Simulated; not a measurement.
# Si3Mo5: relaxing cell and atoms

The task, for Si3Mo5: one run (relaxing cell and atoms).

Program: an electronic-structure code. Level of theory: DFT PBE, scalar-relativistic, plane waves, PAW. These are calculated values, not measurements.

**What was measured.**

Mo₅Si₃ is a metallic silicide of space group I4/mcm, in which straight chains of Mo and of Si run along the short c axis, with neighbours c/2 apart, and are bound together by further Mo atoms through Mo–Si and Mo–Mo bonds. Powder X-ray refinement at room temperature, on arc-melted material annealed at 1600 °C, gives a = 9.648 ± 0.001 Å and c = 4.903 ± 0.001 Å [1]. A reference work lists 9.642 and 4.905 Å [2]; the phase has a narrow range of composition, with which both sets may shift slightly.

The metallic character shows in the resistivity of an undoped polycrystal, about 0.22 mΩ cm at 300 K and falling steadily on cooling, with no superconducting transition down to about 2 K [3]. Low-temperature specific heat of an arc-melted polycrystal gives a Sommerfeld coefficient of 23.9 mJ mol⁻¹ K⁻² in the table and 24.2 in the text [1]. The table's unit reads per mole of atoms, but the size fits a mole of formula units.

The lattice term of the specific heat, measured on a polycrystal, corresponds to a Debye temperature of 619 K [3]. Compiled thermochemical values are a molar heat capacity of 43.09 cal mol⁻¹ K⁻¹ at 293 K [4] and a standard enthalpy of formation from the elements of −310 kJ/mol [5].

Against a static calculation, thermal expansion and zero-point motion lengthen both axes slightly, and electron–phonon coupling raises the Sommerfeld coefficient above its band value.

Sources

[1] "Doping-induced superconductivity in the topological semimetal Mo5Si3" (2020, arXiv:2010.16007)
[2] a printed reference work, on crystal structures of refractory silicides and phosphides
[3] "Strong-Coupling Superconductivity with $T_c$ $\sim$ 10.8 K Induced by P Doping in the Topological Semimetal Mo$_5$Si$_3$" (2022, arXiv:2208.02392)
[4] a printed reference work, on specific heat of refractory nitrides, aluminides and silicides
[5] a printed reference work, on thermodynamic data of molybdenum compounds

Compared below:

From “Doping-induced superconductivity in the topological semimetal Mo5Si3”, 2020, arxiv:2010.16007, for a powder of Si3Mo5 at 300 K: lattice constant a 9.648 ± 0.001 Å; lattice constant c 4.903 ± 0.001 Å.

How close the calculation comes is told below.

### Step 1. The system as given

It takes space group I4/mcm (No. 140, tetragonal). The conventional cell has a = 9.620 Å, b = 9.620 Å, c = 4.900 Å, α = 90.00°, β = 90.00°, γ = 90.00°. Around Si (site symmetry 422) lie 2 Si at 2.45 Å and 8 Mo at 2.57 Å. Si (site symmetry m2m) is surrounded by 10 Mo at 2.51 to 2.81 Å. Around Mo (site symmetry -42m) lie 2 Mo at 2.45 Å and 4 Si at 2.62 Å. Mo (site symmetry m) has 6 Si at 2.51 to 2.81 Å and 3 Mo at 2.76 to 2.83 Å as nearest neighbours.

Coordinates:

```cif
data_structure
_symmetry_space_group_name_H-M 'P 1'
_symmetry_Int_Tables_number 1
_cell_length_a 7.2301
_cell_length_b 7.2301
_cell_length_c 7.2301
_cell_angle_alpha 96.594
_cell_angle_beta 96.594
_cell_angle_gamma 140.385
_cell_volume 226.73
loop_
_atom_site_label
_atom_site_type_symbol
_atom_site_fract_x
_atom_site_fract_y
_atom_site_fract_z
_atom_site_occupancy
Si1 Si 0.25000 0.25000 0.00000 1
Si2 Si 0.75000 0.75000 0.00000 1
Si3 Si 0.67000 0.17000 0.84000 1
Si4 Si 0.17000 0.33000 0.50000 1
Si5 Si 0.33000 0.83000 0.16000 1
Si6 Si 0.83000 0.67000 0.50000 1
Mo1 Mo 0.75000 0.25000 0.50000 1
Mo2 Mo 0.25000 0.75000 0.50000 1
Mo3 Mo 0.22300 0.07400 0.29700 1
Mo4 Mo 0.07400 0.77700 0.85100 1
Mo5 Mo 0.77700 0.92600 0.70300 1
Mo6 Mo 0.92600 0.22300 0.14900 1
Mo7 Mo 0.27700 0.57400 0.85100 1
Mo8 Mo 0.42600 0.27700 0.70300 1
Mo9 Mo 0.72300 0.42600 0.14900 1
Mo10 Mo 0.57400 0.72300 0.29700 1
```

The structure rests on an entry of the Crystallography Open Database; cell or positions may have been set otherwise for this series.

### Step 2. Relaxing cell and atoms: Si3Mo5, no spin

The input, input.yaml:

```yaml
crystal:
  lattice:
    - [-4.81, 4.81, 2.45]
    - [4.81, -4.81, 2.45]
    - [4.81, 4.81, -2.45]
  atoms:
    - { symbol: Si, position: [0.25, 0.25, 0.0] }
    - { symbol: Si, position: [0.75, 0.75, 0.0] }
    - { symbol: Si, position: [0.67, 0.17, 0.84] }
    - { symbol: Si, position: [0.17, 0.33, 0.5] }
    - { symbol: Si, position: [0.33, 0.83, 0.16] }
    - { symbol: Si, position: [0.83, 0.67, 0.5] }
    - { symbol: Mo, position: [0.75, 0.25, 0.5] }
    - { symbol: Mo, position: [0.25, 0.75, 0.5] }
    - { symbol: Mo, position: [0.223, 0.074, 0.297] }
    - { symbol: Mo, position: [0.074, 0.777, 0.851] }
    - { symbol: Mo, position: [0.777, 0.926, 0.703] }
    - { symbol: Mo, position: [0.926, 0.223, 0.149] }
    - { symbol: Mo, position: [0.277, 0.574, 0.851] }
    - { symbol: Mo, position: [0.426, 0.277, 0.703] }
    - { symbol: Mo, position: [0.723, 0.426, 0.149] }
    - { symbol: Mo, position: [0.574, 0.723, 0.297] }
scf:
  occupations: { method: methfessel_paxton, width: 0.1 }
output:
  forces: true
  stress: true
  eigenvalues: true
  write_density: true
  write_potential: true
  elf: true
  volumetric_format: npy
kpoints:
  mp_grid: { grid: [8, 8, 8] }
hamiltonian:
  xc: pbe
relax:
  f_tol: 0.01
  adjacent_minimum: "off"
  cell: { stress_tol: 0.05 }
```

Command:

```bash
$ dft run input.yaml --threads 4 --pin off --max-ram 10240MiB --backend cpu --events-out ev --progress --plain --runs-dir out
```

Output:

```text
Warning: RAYON_NUM_THREADS=4 ignored (pool sized by the plan → 4); use --threads N
Engine: dft, x86_64-unknown-linux-gnu
Pseudopotentials: kind: paw
Pseudopotential: Si, paw, valence charge 4, recommended cutoff 420 eV (normal), Si.paw
Pseudopotential: Mo, paw, valence charge 14, recommended cutoff 420 eV (normal), Mo.paw
Functional definition: PBE
  parameter kappa = 0.804
  parameter beta = 0.06672455060314922
  exchange = pbe_x(kappa = kappa, mu = beta*pi^2/3)
  correlation = pbe_c(beta = beta)
Crystal: 16 atoms, lattice volume = 226.734 Å³
Basis set: ecut = 420 eV, 4397 PW (Γ), exchange–correlation on 100×100×100 points (8 copies of the dense FFT grid, shifted against one another)
Bands: 99, of which v1, the nominal top of the filled ones, is band 82 counted from 1 (81 counted from 0)
Symmetry: 16 space group operations
Space group: I4/mcm (ITA 140), of the structure as read, at distance tolerance 6.1e-5 Å
k-points: 59 of 512
Non-local potential: Si, projectors of the file, l = 0: 2, l = 1: 2, l = 2: 2
Non-local potential: Mo, projectors of the file, l = 0: 3, l = 1: 2, l = 2: 2, l = 3: 1
PAW form: soft (Blöchl's): semilocal exchange-correlation on the pseudo side does not see the compensation charge
PAW one-centre angular grid: Si, 110 points (default); XC on 64 Gauss nodes
PAW one-centre angular grid: Mo, 590 points (default); XC on 64 Gauss nodes
Initial density: superposition of atomic densities (neutral atoms: chi_scale 0, normalization atom), corrected by the library's trained network
Initial wavefunctions: pseudopotential atomic-orbital guess
Functional: x = pbe(κ = 0.804, μ = 0.2195149727645171), c = pbe(β = 0.06672455060314922)
SCF iter   1: F=—  HF=-53381.361308 eV  |F-HF|=—  |Δ(HF+E_count)|=         —  Δρ=5.92e-3  dr2=5.25e-2  ethr=1.77e-3  ⟨swp⟩=6.0  Hψ=21139  notcnv=0
preconditioner: auto → Kerker (q_TF=auto, 2.585 Å⁻¹)  [metal: Δε(μ)=0.007 eV  Ē_g=5.379 eV  σ=0.100 eV  W_gap=0.06  n_scr=54 (ndim 8)  ℏωp=22.6 eV  f_vac=0.000  D(μ)=8.90/eV (n_scr^D=58)]
SCF iter   2: F=—  HF=-53381.357338 eV  |F-HF|=—  |Δ(HF+E_count)|=   3.97e-3  S|Δr|=    0.00e0  Δρ=3.30e-3  dr2=1.61e-2  ethr=3.20e-5  ⟨swp⟩=1.6  Hψ=7190  notcnv=0
SCF iter   3: F=—  HF=-53381.355428 eV  |F-HF|=—  |Δ(HF+E_count)|=   1.91e-3  S|Δr|=    0.00e0  Δρ=4.65e-4  dr2=3.89e-4  ethr=9.85e-6  ⟨swp⟩=2.0  Hψ=7347  notcnv=0
SCF iter   4: F=—  HF=-53381.355403 eV  |F-HF|=—  |Δ(HF+E_count)|=   2.50e-5  S|Δr|=    0.00e0  Δρ=1.17e-4  dr2=2.85e-5  ethr=2.37e-7  ⟨swp⟩=2.0  Hψ=7772  notcnv=0
SCF iter   5: F=—  HF=-53381.355561 eV  |F-HF|=—  |Δ(HF+E_count)|=   1.57e-4  S|Δr|=    0.00e0  Δρ=2.39e-5  dr2=1.47e-6  ethr=1.74e-8  ⟨swp⟩=2.3  Hψ=8005  notcnv=0
SCF iter   6: F=-53381.355560 eV  HF=-53381.355560 eV  |F-HF|=3.83e-8  |Δ(HF+E_count)|=   1.10e-7  S|Δr|=    0.00e0  Δρ=4.90e-6  dr2=6.93e-8  ethr=6.10e-11  ⟨swp⟩=11.5  Hψ=39806  notcnv=0
SCF 1 converged in 6 iterations: F = -53381.355560 eV  dr2 = 6.93e-8
relax step   1: F+E_penalty+E_count = -53381.35556037 eV  Δ(F+E_penalty+E_count) = +0.000e0 eV  max|allowed force component| = 2.598e-1 eV/Å  Δτ_max = 0.0000 Å  P = +4.166 GPa  Ω = 226.734 Å³  (6 SCF iters, dr2 threshold 1.00e-7 eV, accepted)
[... 13 lines left out ...]
relax step   2: F+E_penalty+E_count = -53381.43131100 eV  Δ(F+E_penalty+E_count) = -7.575e-2 eV  max|allowed force component| = 1.211e-1 eV/Å  Δτ_max = 0.0451 Å  P = -2.836 GPa  Ω = 233.399 Å³  energy of the carried Pulay correction = -1.790e-3 eV  (5 SCF iters, dr2 threshold 1.60e-6 eV, accepted)
[... 9 lines left out ...]
relax step   3: F+E_penalty+E_count = -53381.46422867 eV  Δ(F+E_penalty+E_count) = -3.292e-2 eV  max|allowed force component| = 2.987e-2 eV/Å  Δτ_max = 0.0112 Å  P = -0.189 GPa  Ω = 230.740 Å³  energy of the carried Pulay correction = -1.082e-3 eV  (4 SCF iters, dr2 threshold 1.60e-6 eV, accepted)
[... 8 lines left out ...]
relax step   4: F+E_penalty+E_count = -53381.46478026 eV  Δ(F+E_penalty+E_count) = -5.516e-4 eV  max|allowed force component| = 3.809e-3 eV/Å  Δτ_max = 0.0025 Å  P = +0.004 GPa  Ω = 230.547 Å³  energy of the carried Pulay correction = -1.031e-3 eV  (4 SCF iters, dr2 threshold 4.43e-7 eV, accepted)
[... 9 lines left out ...]
relax step   5: F+E_penalty+E_count = -53381.46580868 eV  Δ(F+E_penalty+E_count) = -1.028e-3 eV  max|allowed force component| = 3.923e-3 eV/Å  Δτ_max = 0.0000 Å  P = +0.005 GPa  Ω = 230.547 Å³  stress off target by 2.99e-2 GPa  SCF on the basis re-selected at this cell (its energy is not comparable with the rows above)  (5 SCF iters)
basis re-selected at this cell: Δ(F+E_penalty+E_count) = -1.028e-3 eV, ΔP = +0.001 GPa vs the last step (what re-selecting the basis moved, of the pressure what is left beyond the Pulay correction that the steps carried, after the strain that the cell walked since its last selection, with what the two solves' SCF thresholds leave and, on support functions, any second-order correction that the steps lacked; it is no measure of the basis error at this ecutwfc). This SCF's stress stands 2.99e-2 GPa from its target on what of the cell is left free (relax.cell.stress_tol is 5.00e-2 GPa) and its largest allowed force component is 3.92e-3 eV/Å (relax.f_tol is 1.00e-2 eV/Å): within both
SCF converged after 5 iterations
Stability not checked: this state was not tested for a lower state beside it, because cold or Methfessel-Paxton smearing, or corrected tetrahedra, fill the levels in a way that the test cannot read (fill_not_monotonic; see scf.lower_state_search)
Free energy (F): -53381.465809 eV
Harris-Foulkes:  -53381.465809 eV  (|F-HF|=1.46e-11)
Internal energy: -53381.470572 eV  (E = F + TS)
E sigma→0 (E₀):  -53381.466999 eV
Entropy (-TS):   0.004763 eV (0.298 meV/atom)
Fermi energy:    18.418292 eV
--- Per-component energies (eV) ---
  E_band       = -641.751311
  E_kinetic    = 4684.327852
  E_local      = -9716.494602  (includes V_loc(G=0)·N_el)
  E_nonlocal   = 1580.099237
  E_hartree    = 3428.089152
  E_xc         = -2180.628458
  E_vxc        = -2590.505613  (∫ρ·V_xc dr)
  E_paw        = -35090.564217  (= ΣΔE_a)
  E_vpaw       = -1455.356775  (= ΣTr[D̂ρ^β])
  E_aug_tail   = 0.000380  (compensation charges beyond the density's cutoff)
  E_ewald      = -16086.299915
  E_smearing   = 0.004763  (= −TS)
  E_closure    = -0.000000  (closes the sum)
  Σ components = -53381.465809   (vs F -53381.465809, Δ=0.00e0)
--- Forces (eV/Å), atoms counted from 1 ---
  atom   1  Si     0.00000000     0.00000000     0.00000000
  atom   2  Si     0.00000000     0.00000000     0.00000000
  atom   3  Si     0.00392348     0.00392348     0.00000000
  atom   4  Si    -0.00392348     0.00392348     0.00000000
  atom   5  Si    -0.00392348    -0.00392348     0.00000000
  atom   6  Si     0.00392348    -0.00392348     0.00000000
  atom   7  Mo    -0.00000000     0.00000000     0.00000000
  atom   8  Mo     0.00000000    -0.00000000     0.00000000
  atom   9  Mo     0.00209482     0.00102915    -0.00000000
  atom  10  Mo    -0.00102915     0.00209482     0.00000000
  atom  11  Mo    -0.00209482    -0.00102915    -0.00000000
  atom  12  Mo     0.00102915    -0.00209482     0.00000000
  atom  13  Mo     0.00209482    -0.00102915     0.00000000
  atom  14  Mo    -0.00102915    -0.00209482    -0.00000000
  atom  15  Mo    -0.00209482     0.00102915     0.00000000
  atom  16  Mo     0.00102915     0.00209482    -0.00000000
  max |Σ_I F_I| component: 7.81e-18 eV/Å
--- Stress (GPa, compression-positive) ---
       -0.007773      -0.000000       0.000000
       -0.000000      -0.007773       0.000000
        0.000000       0.000000       0.029938
  P = ⅓ Tr σ = 0.0048 GPa (0.048 kbar)
--- Band table (eV; the first three rows and the last of 59) ---
  k-point 0: bands = ["-42.7793", "-42.6829", "-42.6561", "-42.6561", "-42.6181", "-42.6061", "-42.5819", "-42.5819", "-42.5571", "-42.4169", "-18.0076", "-17.0784", "-17.0724", "-17.0724", "-17.0414", "-17.0392", "-17.0392", "-16.9465", "-16.9251", "-16.8990", "-16.8990", "-16.8156", "-16.7619", "-16.7579", "-16.6981", "-16.6981", "-16.6151", "-16.6151", "-16.6043", "-16.5929", "-16.5488", "-16.5488", "-16.5372", "-16.5078", "-16.5078", "-16.4778", "-16.4717", "-16.4717", "-16.4492", "-15.7535", "6.8018", "8.5278", "9.5528", "9.8807", "9.8807", "11.6673", "12.2664", "12.3207", "12.3207", "12.6820", "13.6782", "13.6782", "13.7620", "13.9002", "13.9122", "13.9322", "13.9735", "13.9735", "14.6188", "14.6313", "14.6313", "14.7411", "14.7411", "14.9816", "14.9823", "15.2486", "15.5702", "15.5702", "15.8515", "16.3089", "16.3089", "16.3600", "16.3821", "16.4215", "16.7053", "17.2810", "17.2810", "17.9232", "18.2269", "18.2269", "18.6718", "18.7200", "18.9246", "18.9246", "19.1160", "19.2837", "19.2837", "19.3469", "19.4001", "19.9062", "20.1842", "20.3994", "20.3994", "20.4232", "20.9313", "20.9313", "20.9628", "21.0290", "21.0290"]
[... 3 lines left out ...]
--- Relaxed structure (4 steps of the walk, 4 accepted, 1 SCFs on fresh bases) ---
  F+E_penalty+E_count = -53381.46580868 eV   max|allowed force component| = 3.923e-3 eV/Å   (the final SCF, on the basis selected at the relaxed cell)
  cell:  # Å, volume = 230.5473 Å³
    - [-4.841247695578806, 4.841247695578806, 2.45915253815577]
    - [4.841247695578806, -4.841247695578806, 2.45915253815577]
    - [4.841247695578806, 4.841247695578806, -2.45915253815577]
  atoms:
    - { symbol: Si, position: [0.24999999999999997, 0.24999999999999997, -1.28199581206056e-19] }
    - { symbol: Si, position: [0.75, 0.75, -1.28199581206056e-19] }
    - { symbol: Si, position: [0.6672092777596176, 0.16720927775961753, 0.8344185555192352] }
    - { symbol: Si, position: [0.1672092777596176, 0.3327907222403823, 0.4999999999999999] }
    - { symbol: Si, position: [0.3327907222403824, 0.8327907222403823, 0.16558144448076476] }
    - { symbol: Si, position: [0.8327907222403822, 0.6672092777596177, 0.49999999999999994] }
    - { symbol: Mo, position: [0.75, 0.24999999999999992, 0.49999999999999994] }
    - { symbol: Mo, position: [0.24999999999999992, 0.75, 0.49999999999999994] }
    - { symbol: Mo, position: [0.22414889636063748, 0.07677544824270403, 0.3009243446033415] }
    - { symbol: Mo, position: [0.07677544824270402, 0.7758511036393625, 0.8526265518820665] }
    - { symbol: Mo, position: [0.7758511036393625, 0.923224551757296, 0.6990756553966584] }
    - { symbol: Mo, position: [0.9232245517572959, 0.2241488963606374, 0.14737344811793346] }
    - { symbol: Mo, position: [0.27585110363936255, 0.5767754482427039, 0.8526265518820664] }
    - { symbol: Mo, position: [0.423224551757296, 0.2758511036393625, 0.6990756553966585] }
    - { symbol: Mo, position: [0.7241488963606374, 0.42322455175729595, 0.1473734481179334] }
    - { symbol: Mo, position: [0.5767754482427039, 0.7241488963606373, 0.3009243446033415] }
```

It took 74 s on 4 threads of Intel Xeon Platinum 8488C (Sapphire Rapids), shared host; peak memory 1.5 GiB.

The steps of the relaxation:

| step | energy from step 1 (eV/cell) | largest force component (eV/Å) | pressure (GPa) | volume (Å³) |
| --- | --- | --- | --- | --- |
| 1 | 0.0000 | 0.2598 | 4.17 | 226.73 |
| 2 | -0.0758 | 0.1211 | -2.84 | 233.40 |
| 3 | -0.1087 | 0.0299 | -0.19 | 230.74 |
| 4 | -0.1092 | 0.0038 | 0.00 | 230.55 |
| 5 | -0.1102 | 0.0039 | 0.00 | 230.55 |

Step 1 is the start. Step 5 repeats the geometry before it on a plane-wave basis chosen anew for that cell, so its energy need not be comparable with the rows above.

Lengths and angles in the start's conventional setting:

|  | before | after | change |
| --- | --- | --- | --- |
| a (Å) | 9.620 | 9.682 | +0.6 % |
| b (Å) | 9.620 | 9.682 | +0.6 % |
| c (Å) | 4.900 | 4.918 | +0.4 % |
| volume (Å³/atom) | 14.17 | 14.41 | +1.7 % |
| shortest distance (Å) | 2.450 | 2.459 | +0.4 % |
| space group (0.01 Å) | I4/mcm | I4/mcm | same |

The run keeps the 16 symmetry operations of the start, so it could not have lowered the symmetry.

Axes a, b and c in the maps are those of this run's conventional cell (a, b, c = 9.682, 9.682, 4.918 Å).

Density in a lattice plane of the grid's cell (edges 9.68 and 9.68 Å, at 0.000 of the third edge), which holds Si and Mo.

Ten even steps from '0' (0.09 e/Å³) to '9' (6.55 e/Å³):
```
000159930000000000000000
000059940000000000000000
000013310000000000000132
200000000132000000001799
200000001698200000001698
000000001799200000000132
000000000132000013310000
000000000000000059940000
000000000000000159930000
000000221000000012200000
000003995100000000000000
000004995000000000000000
000001331000023100000000
023100000000299710000000
289610000000289610000000
299710000000023100000000
023100000000000001331000
000000000000000004995000
000000000000000003995100
000012200000000000221000
```
Columns run along the first of these edges and rows up along the second, over one cell in 24 and 20 even steps from the bottom left corner. Atoms in the plane (fractional): Si at (0.17, 0.67), Si at (0.33, 0.17), Si at (0.83, 0.33), Si at (0.67, 0.83), Mo at (0.08, 0.22), Mo at (0.78, 0.08), Mo at (0.92, 0.78), Mo at (0.22, 0.92), Mo at (0.58, 0.28), Mo at (0.28, 0.42), Mo at (0.42, 0.72), Mo at (0.72, 0.58).

ELF in the same plane.

Ten even steps from '0' (0.16) to '9' (0.74):
```
763397881342235875200246
341296781344469857862002
101047633211378232861577
703543343586148314954969
717989943969717989943969
148314954969703543343586
378232861577101047633211
469857862002341296881344
235875200246763297881342
223422673157775137622432
224318879236764200257853
444318869214320026875896
311233674010177516823287
168534334530796945941384
796934998971796934998971
796945941384168534334530
177516823287311233674010
320026875896444318769214
764200257853224318879336
775137722432223422773157
```
Columns run along the first of these edges and rows up along the second, over one cell in 24 and 20 even steps from the bottom left corner. Atoms in the plane (fractional): Si at (0.17, 0.67), Si at (0.33, 0.17), Si at (0.83, 0.33), Si at (0.67, 0.83), Mo at (0.08, 0.22), Mo at (0.78, 0.08), Mo at (0.92, 0.78), Mo at (0.22, 0.92), Mo at (0.58, 0.28), Mo at (0.28, 0.42), Mo at (0.42, 0.72), Mo at (0.72, 0.58).

Both are smooth fields of the valence electrons: close to the nuclei they are not physical.

Outside the cores ELF peaks at 0.78 beside Si, off the lines to its neighbours, 1.0 Å from Si; 0.66 in the shell around Si, 1.0 Å from Si.

### Step 3. The runs side by side

```
step  volume (Å³/atom)  pressure (GPa)  energy (eV)  gap on the mesh (eV)  time
   2             14.41             0.0   -53381.467                  0.00  74 s
```

| quantity | value |
| --- | --- |
| relaxed cell, step 2 (conventional) | a = 9.682 Å, b = 9.682 Å, c = 4.918 Å, α = 90.00°, β = 90.00°, γ = 90.00° |

Against the measured lattice constant a of Si3Mo5, 9.648 Å (300 K; powder; “Doping-induced superconductivity in the topological semimetal Mo5Si3”, 2020, arxiv:2010.16007), the calculated 9.682 Å is off by +0.4 %. Against the measured lattice constant c of Si3Mo5, 4.903 Å (300 K; powder; “Doping-induced superconductivity in the topological semimetal Mo5Si3”, 2020, arxiv:2010.16007), the calculated 4.918 Å is off by +0.3 %. That is the cell relaxed with PBE, without thermal expansion or zero-point motion.
